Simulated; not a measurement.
PdCl2 (Pnnm) from a database of computed structures, relaxed with r2SCAN+rVV10. Space group Pnnm (No. 58), orthorhombic; conventional cell a = 3.681 Å, b = 10.843 Å, c = 3.374 Å, 22.45 Å³ an atom. Around Pd lie 4 Cl at 2.32 Å; around Cl lie 2 Pd at 2.32 Å.

The axes x, y and z are those of this cell:
```xyz
6
Lattice="3.6796 0.0000 0.0974 0.0000 3.3745 0.0000 -0.2869 0.0000 10.8388" Properties=species:S:1:pos:R:3 pbc="T T T"
Pd    0.0000    1.6872    0.0000
Pd    1.6963    0.0000    5.4681
Cl    1.1140    1.6872    3.9932
Cl    2.2787    1.6872    6.9429
Cl    0.3727    0.0000    9.3968
Cl    3.0200    0.0000    1.5393
```

Unstrained: The PBE gap is indirect, 0.721 eV (Γ to Γ–Z (0.52 of the way from Γ)), below the direct gap of 1.190 eV at Γ–Z (0.40 of the way from Γ). r2SCAN gives an indirect gap of 0.987 eV, from Γ to Γ–Z (0.52 of the way from Γ); the least direct gap is 1.469 eV at Γ–Z (0.40 of the way from Γ). HSE06 gives an indirect gap of 2.329 eV, from Γ to Γ–Z (0.52 of the way from Γ); the least direct gap is 2.804 eV at Γ–Z (0.40 of the way from Γ). Meshes: PBE 8×8×2, r2SCAN 8×8×2, HSE06 4×4×2. Strains are changes of length per length. After each strain the atoms were relaxed again with r2SCAN+rVV10 in this cell and within any symmetry left, so distortions that break it or need a larger cell weren't tested; points keep the names that they have in the unstrained zone. (Simulation; spin polarisation is off.)

Q: Estimate what uniaxial +4.3 % along x, other directions held does to the gap.

A: PBE: the gap goes from 0.721 to 0.774 eV (+0.053 eV). r2SCAN: the gap goes from 0.987 to 1.045 eV (+0.058 eV). HSE06: the gap goes from 2.329 to 2.413 eV (+0.084 eV).

Q: Apply isotropic -5.14 % on every length. How far does the gap move, against the unstrained cell?

A: PBE: the gap goes from 0.721 to 0.716 eV (-0.005 eV); the edges go from Γ → Γ–Z (0.52) to S → Γ–Z (0.49). r2SCAN: the gap goes from 0.987 to 0.973 eV (-0.014 eV); the edges go from Γ → Γ–Z (0.52) to Γ → Γ–Z (0.49). HSE06: the gap goes from 2.329 to 2.235 eV (-0.094 eV); the edges go from Γ → Γ–Z (0.52) to Γ → Γ–Z (0.49).

Q: Apply biaxial -4.21 % in x and y, z held. How far does the gap move, against the unstrained cell?

A: PBE: the gap goes from 0.721 to 0.680 eV (-0.041 eV); the edges go from Γ → Γ–Z (0.52) to U → Γ–Z (0.49). r2SCAN: the gap goes from 0.987 to 0.940 eV (-0.047 eV); the edges go from Γ → Γ–Z (0.52) to Γ → Γ–Z (0.49). HSE06: the gap goes from 2.329 to 2.237 eV (-0.092 eV); the edges go from Γ → Γ–Z (0.52) to Γ → Γ–Z (0.49).

The runs are scalar-relativistic, without spin-orbit coupling.

Where an edge lies off the special points, it is a point of the mesh or the k point where a search put PBE's edge or least direct gap, reused for the other functionals, whose own edges may lie a little apart.

The meshes of the hybrids are coarse, so their gaps aren't converged to the digits shown.

Wall times with 6 atoms in the input: PBE single point (4 runs), 3.5 to 5.3 s each; r2SCAN single point (4 runs), 11 to 14 s each; HSE06 single point (4 runs), 69 to 88 s each. They ran on 4 threads of Arm Neoverse V1. Launch command: `dft run input.yaml --threads 4 --pin off --max-ram 4608MiB --backend cpu --events-out ev --progress --plain --runs-dir out`. Each time covers all that its run computed. The hosts were shared with other jobs. The program was a development build.
